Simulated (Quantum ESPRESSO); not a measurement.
CuCl2:

```
Cu Cl
1.0
    -2.25486    2.25486    6.85990
     2.25486   -2.25486    6.85990
     2.25486    2.25486   -6.85990
Cu Cl
1 2
Cartesian
  0.0000 0.0000 0.0000
  2.2549 0.0000 0.0000
  0.0000 2.2549 0.0000
```

Measurements of this composition are mostly on another form, of space group No. 12.

```yaml
Program: Quantum ESPRESSO 7.5
Task: relaxation of cell and atoms
Functional: PBEsol
Potentials_or_basis: GBRV 1.5 PBEsol
Cutoff: 762 eV
Density_cutoff: 6095 eV
k_mesh: 4 × 4 × 4
Occupations: fermi-dirac, width 0.05 eV
Spin: no spin polarisation
```

At the start: pressure -1.0 GPa; volume 46.50 Å³/atom.

Task: Where does the relaxation end?

Result: Over 14 steps the energy falls by 5.6 meV/atom and the volume is 45.11 Å³/atom (-3.0 %); space group I4/mmm (No. 139, to 0.05 Å).

Step by step:
```tsv
step	energy change (eV)	largest force (eV/Å)	pressure (GPa)	volume (Å³)
1	0.0000	0.0000	-0.99	139.51
2	-0.0033	0.0000	-0.92	139.11
3	-0.0085	0.0000	-0.71	138.35
4	-0.0137	0.0000	-0.47	137.30
5	-0.0166	0.0000	-0.16	136.08
6	-0.0159	0.0000	0.19	134.80
7	-0.0159	0.0000	0.19	134.81
8	-0.0160	0.0000	0.18	134.85
9	-0.0161	0.0000	0.15	134.90
10	-0.0162	0.0000	0.13	134.97
11	-0.0164	0.0000	0.10	135.05
12	-0.0165	0.0000	0.08	135.13
13	-0.0166	0.0000	0.05	135.23
14	-0.0167	0.0000	0.01	135.33
```

Final structure:
```
Cu Cl
1.0
     7.53592    0.03691    0.00000
     4.88600    5.73746    0.00000
    -6.21096   -2.88719    3.14318
Cu Cl
1 2
Cartesian
  0.0000 0.0000 0.0000
  -0.6625 1.4251 1.5716
  0.6625 -1.4251 1.5716
```

Caveat: the k mesh is coarse (spacing up to 0.49 Å⁻¹), so the values aren't converged; an odd number of electrons without spin polarisation forces a metal; a magnetic or distorted state may lie lower; the run has no spin polarisation.

The PBEsol cell relaxation behind this (3 atoms in its input) needed 30 min on 2 MPI ranks of Arm Neoverse V1. The host was shared with other jobs.
